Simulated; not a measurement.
Crystal: P2W.

```xyz
6
Lattice="1.5824 -5.5800 0.0000 1.5824 5.5800 0.0000 0.0000 0.0000 4.9732" Properties=species:S:1:pos:R:3 pbc="T T T"
W     1.5824    4.5405    2.4866
W     1.5824   -4.5405    0.0000
P     1.5824    2.2543    1.4935
P     1.5824   -2.2543    3.9801
P     1.5824    0.7823    3.0670
P     1.5824   -0.7823    0.5804
```

Base run:

| Item | Value |
| --- | --- |
| Program | unnamed code |
| Functional | r2SCAN |
| Potentials or basis | built-in PAW |
| Cutoff | 500 eV (not typed: the program's choice for these potentials) |
| k mesh | 9 × 9 × 6 |
| Occupations | fermi-dirac, width 0.05 eV |
| Spin | no spin polarisation |

Its results: band gap on the k mesh none (metal or under the smearing width); pressure 1.6 GPa; largest force 0.147 eV/Å.

Problem. The run is repeated on the same cell with these changes: functional from r2SCAN to LDA; cutoff from 500 eV (not typed: the program's choice for these potentials) to 420 eV (not typed: the program's choice for these potentials). What comes out?

Solution. Band gap on the k mesh none (metal or under the smearing width); pressure -5.3 GPa; largest force 0.242 eV/Å.

Caveats: spin-orbit coupling is left out, which moves the levels of the heavy elements; the PAW data sets come from PBE, with cores solved anew for the run's functional, which leaves a small shift of forces and pressure.

Wall-clock times with 6 atoms in the input: LDA band structure, 42 s; r2SCAN band structure, 56 s. They ran on 2 threads of Arm Neoverse V2. Launch command: `dft run input.yaml --threads 2 --pin off --max-ram 5632MiB --backend cpu --events-out ev --progress --plain --runs-dir out`. The times give a sense of scale, and aren't a controlled comparison. The hosts were shared, so the times are rough. The program was a development build.
